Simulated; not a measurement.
BiPbClO2, settings compared

input.yaml:

```yaml
crystal:
  lattice:
    - [-5.6037, 0.0, 0.0]
    - [0.0, -5.551915, 0.0]
    - [2.80185, 0.0, 6.186775]
  atoms:
    - { symbol: Pb, position: [0.385, 0.75, 0.77] }
    - { symbol: Pb, position: [0.615, 0.25, 0.23] }
    - { symbol: Bi, position: [0.09, 0.75, 0.18] }
    - { symbol: Bi, position: [0.91, 0.25, 0.82] }
    - { symbol: Cl, position: [0.75, 0.75, 0.5] }
    - { symbol: Cl, position: [0.25, 0.25, 0.5] }
    - { symbol: O, position: [0.75, 0.0, 0.0] }
    - { symbol: O, position: [0.25, 0.5, 0.0] }
    - { symbol: O, position: [0.25, 0.0, 0.0] }
    - { symbol: O, position: [0.75, 0.5, 0.0] }
  symmetry: { tolerance: 0.0003 }
kpoints:
  mp_grid: { grid: [4, 3, 4], shift: [0, 0, 0] }
magnetization:
  spin_polarized: false
scf:
  occupations: { method: fermi_dirac }
hamiltonian:
  pseudopotentials: { kind: paw }
  xc: r2scan
basis:
  ecutwfc: 500
output:
  forces: true
  stress: true
  eigenvalues: true
```

Run with:

```bash
dft run input.yaml --threads 1 --pin off --max-ram 2560MiB --backend cpu --events-out ev --progress --plain --runs-dir out
```

Origin of the cell: a database entry, scaled a little.

The smearing width isn't typed, so it takes its default of 0.1 eV.

Output of this run (shortened):

```
SCF iter   1: F=—  HF=-53108.777290 eV  Δρ=7.46e-3  dr2=9.78e-2  dr2_τ=2.06e-1
SCF iter   2: F=—  HF=-53108.899207 eV  Δρ=4.07e-3  dr2=1.56e-2  dr2_τ=2.52e-3  defer=45
SCF iter   3: F=—  HF=-53108.899588 eV  Δρ=1.34e-3  dr2=2.91e-3  dr2_τ=2.88e-4  defer=31
SCF iter   4: F=—  HF=-53108.899688 eV  Δρ=4.50e-4  dr2=2.84e-4  dr2_τ=3.74e-5  defer=31
SCF iter   5: F=—  HF=-53108.899688 eV  Δρ=1.08e-4  dr2=2.16e-5  dr2_τ=1.95e-6  defer=31
SCF iter   6: F=—  HF=-53108.899689 eV  Δρ=2.07e-5  dr2=5.92e-7  dr2_τ=5.65e-8  defer=31
SCF iter   7: F=-53108.899689 eV  HF=-53108.899689 eV  Δρ=4.13e-6  dr2=3.59e-8  dr2_τ=2.38e-9
SCF 1 converged in 7 iterations: F = -53108.899689 eV  dr2 = 3.59e-8
SCF converged after 7 iterations
Free energy (F): -53108.899689 eV
Harris-Foulkes:  -53108.899689 eV  (|F-HF|=2.19e-9)
Internal energy: -53108.899687 eV  (E = F + TS)
E sigma→0 (E₀):  -53108.899688 eV
Entropy (-TS):   -0.000003 eV (-0.000 meV/atom)
Fermi energy:    9.032078 eV
--- Per-component energies (eV) ---
  E_band       = -372.985069
  E_kinetic    = 2198.403787
  E_local      = -7438.757483  (includes V_loc(G=0)·N_el)
  E_nonlocal   = 2080.814685
  E_hartree    = 2704.825177
  E_xc         = -1202.404325
  E_vxc        = -1296.062903  (∫ρ·V_xc dr)
  E_paw        = -44213.692593  (= ΣΔE_a)
  E_vpaw       = -1409.927589  (= ΣTr[D̂ρ^β])
  E_aug_tail   = 0.003654  (compensation charges beyond the density's cutoff)
  E_vtau       = 82.883935  (kinetic-family band-sum trace: ∫τ·v_τ [+ j·A + Jᵃ·Aᵃ] dr)
  E_ewald      = -7241.374111
  E_core_change = 3.281522  (= ΣΔE_core)
  E_smearing   = -0.000003  (= −TS)
  Σ components = -53108.899689   (vs F -53108.899689, Δ=0.00e0)
--- Forces (eV/Å), atoms counted from 1 ---
  atom   1  Pb     0.000000     0.000000     0.770229
[… 4 lines left out …]
  atom   6  Cl     0.000000     0.000000     0.004087
  atom   7  O     -0.867745     0.000000     0.000000
  atom   8  O      0.867745     0.000000     0.000000
  atom   9  O      0.867745     0.000000     0.000000
  atom  10  O     -0.867745     0.000000     0.000000
  max |Σ_I F_I| component: 2.17e-19 eV/Å
--- Stress (GPa, compression-positive) ---
       -1.513231       0.000000       0.000000
        0.000000       0.015868       0.000000
        0.000000       0.000000      -1.111985
  P = ⅓ Tr σ = -0.8698 GPa (-8.698 kbar)
```

The same input was run again with these changes:

1. `crystal.symmetry` { tolerance: 0.0003 } → { detect: false }
2. `scf.n_extra_bands` default → 2; `total_charge` default → 1
3. `scf.lower_state_search` default → standard
4. `hamiltonian.hubbard` default → { sites: [{ species: Bi, l: p, u_eff: 20.0 }] }; `scf.max_iter` default → 60

```csv
run,end,SCF iterations,P (GPa),max force component (eV/Å),gap on mesh (eV),moment (μB),ΔE(σ→0) (meV/atom)
base,converged,7,-0.87,0.887,2.40,–,0
1,converged,8,-0.87,0.887,2.40,–,0.00
2,converged,10,–,1.118,–,–,–
3,converged,7,-0.87,0.887,2.40,–,0.00
4,converged,10,3.35,2.515,3.75,–,–
```

Energies are compared only where functional, datasets, charge and starting cell are the same.

Not properties of the system: run 4 (an enormous U).

Caveats of the base run: no spin-orbit coupling, though heavy elements are present.

Run 2: charged cell with a uniform background, whose pressure depends on convention; no moments, though an odd count or open d shells may carry them; the k mesh is coarse if the cell is a metal.

The base run took 14 s on 1 thread of Intel(R) Xeon(R) 6975P-C (Granite Rapids) (shared host), peak memory 1 GiB, from the program's own first density.
